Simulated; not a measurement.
# Sr2SnO4: the cost of one run

Program: an electronic-structure code. Level of theory: DFT PBEsol, scalar-relativistic, plane waves, PAW. These are calculated values, not measurements.

The COD entry's cell or inner coordinates are ideal or old and differ from later refinements, so a difference from it is no clean test against experiment.

3 further runs of the same task are left out: 3 set aside as unsound or not needed.

## 1. Starting point

Symmetry: I4/mmm, No. 139, tetragonal system. Conventional cell: a = 4.059 Å, b = 4.059 Å, c = 12.522 Å, α = 90.00°, β = 90.00°, γ = 90.00°. Sn (site symmetry 4/mmm) is surrounded by 6 O at 2.03 to 2.06 Å. Around O (site symmetry 4mm) lie 1 Sn at 2.06 Å and 1 Sr at 2.37 Å. O (site symmetry mmm) has 2 Sn at 2.03 Å as nearest neighbours.

Coordinates:

```xyz
7
Lattice="-2.0293 2.0293 6.2609 2.0293 -2.0293 6.2609 2.0293 2.0293 -6.2609" Properties=species:S:1:pos:R:3 pbc="T T T"
Sr    0.0000    0.0000    4.4326
Sr    0.0000    0.0000    8.0893
Sn    0.0000    0.0000    0.0000
O     0.0000    0.0000    2.0607
O     0.0000    0.0000   10.4612
O     2.0293    0.0000    0.0000
O     0.0000    2.0293    0.0000
```

This cell was relaxed beforehand with the same method: volume 14.73 Å³/atom, gap on the mesh 2.86 eV.

## 2. Relaxing to 0.001 eV/Å

Response runs need a geometry at rest under their own mesh and occupations; hence this stricter relaxation.

Input file input.yaml:

```yaml
crystal:
  lattice:
    - [-2.0292655802, 2.0292655802, 6.2609283743]
    - [2.0292655802, -2.0292655802, 6.2609283743]
    - [2.0292655802, 2.0292655802, -6.2609283743]
  atoms:
    - { symbol: Sr, position: [0.3539868422, 0.3539868422, 0.0] }
    - { symbol: Sr, position: [0.6460131578, 0.6460131578, 0.0] }
    - { symbol: Sn, position: [0.0, 0.0, 0.0] }
    - { symbol: O, position: [0.1645660479, 0.1645660479, 0.0] }
    - { symbol: O, position: [0.8354339521, 0.8354339521, 0.0] }
    - { symbol: O, position: [0.0, 0.5, 0.5] }
    - { symbol: O, position: [0.5, 0.0, 0.5] }
basis:
  ecutwfc: 420
kpoints:
  mp_grid: { grid: [8, 8, 8] }
hamiltonian:
  xc: pbesol
scf:
  occupations: { method: fixed }
output:
  forces: true
  stress: true
  eigenvalues: true
relax:
  adjacent_minimum: "off"
  f_tol: 0.001
  max_steps: 60
  cell: { stress_tol: 0.01 }
```

The run is started by

```
> dft run input.yaml --threads 2 --pin off --max-ram 7168MiB --backend cpu --events-out ev --progress --plain --runs-dir out
```

What time and memory should one allow on 2 threads of AMD EPYC 7R43 (Zen 3), shared host?

About 31 s, with a peak of 0.55 GiB.
